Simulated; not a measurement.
Relaxed bulk SiNi2, space group P6_3/mmc (No. 194):

Space group P6_3/mmc (No. 194). a = 3.868 Å, b = 3.868 Å, c = 4.917 Å, α = 90.00°, β = 90.00°, γ = 120.00°
```
atom site symmetry x y z
  Si    2d      -6m2  0.3333  0.6667  0.7500
  Ni    2a      -3m.  0.0000  0.0000  0.0000
  Ni    2c      -6m2  0.3333  0.6667  0.2500
```

Level of theory: DFT PBEsol, scalar-relativistic, plane waves, PAW. Cutoff 420 eV, k spacing 0.19 to 0.25 Å⁻¹, dipole correction; no spin polarisation.

Slabs with different planes and terminations (top/bottom plane) are cut from it in 1×1 cells and relaxed. Each holds whole formula units counted by Si and an excess Δn of Ni (negative: a deficit); ΔE is its energy over those formula units in the bulk and the excess in the standard state of Ni. The formation energy of SiNi2 is -1.738 eV a formula unit (uncorrected), so Δμ(Ni) runs from -0.869 eV to 0 if no other compound intervenes.

| slab | A (Å²) | Δn(Ni) | ΔE (eV) |
| --- | --- | --- | --- |
| (100) SiNi/Ni, Si8Ni16 | 19.02 | 0 | 5.888 |
| (001) SiNi/SiNi, Si7Ni13 | 12.96 | -1.00 | 3.400 |
| (100) Ni/Ni, Si6Ni14 | 19.02 | +2.00 | 5.063 |

(1) Work out each slab's surface energy at the Ni-rich and Ni-poor ends.

(2) Does the lowest surface change with the conditions?

Only the planes named were cut, so another facet can lie lower still. Reconstructions in larger cells weren't sought.

Answers

(1) γ = [ΔE − Δn·Δμ(Ni)]/(2A) × 16.02 J/m² per eV/Å², the mean of both faces:

```
                    slab Ni-rich (J/m²) Ni-poor (J/m²)
  (100) SiNi/Ni, Si8Ni16            2.48            2.48
(001) SiNi/SiNi, Si7Ni13            2.10            1.56
    (100) Ni/Ni, Si6Ni14            2.13            2.86
```

(2) No: among these slabs (001) SiNi/SiNi, Si7Ni13 is lowest at both ends, and since each γ is a straight line in Δμ, throughout the range.

Time and hardware: 11 of the runs behind this needed 0.85 s to 5.7 min of wall time each (median 65 s), on 1 to 4 threads of various Arm Neoverse and Intel Xeon processors (where recorded). Of these: PBEsol single point (5 runs, 6 to 24 atoms), 1.1 to 66 s each on 4 threads; PBEsol cell relaxation (6 atoms), 70 s on one thread; PBEsol relaxation (3 runs, 20 to 24 atoms), 88 s to 5.7 min each on 4 threads. Each time covers all that its run computed. Some hosts were shared, so the times are rough. The program was a development build.
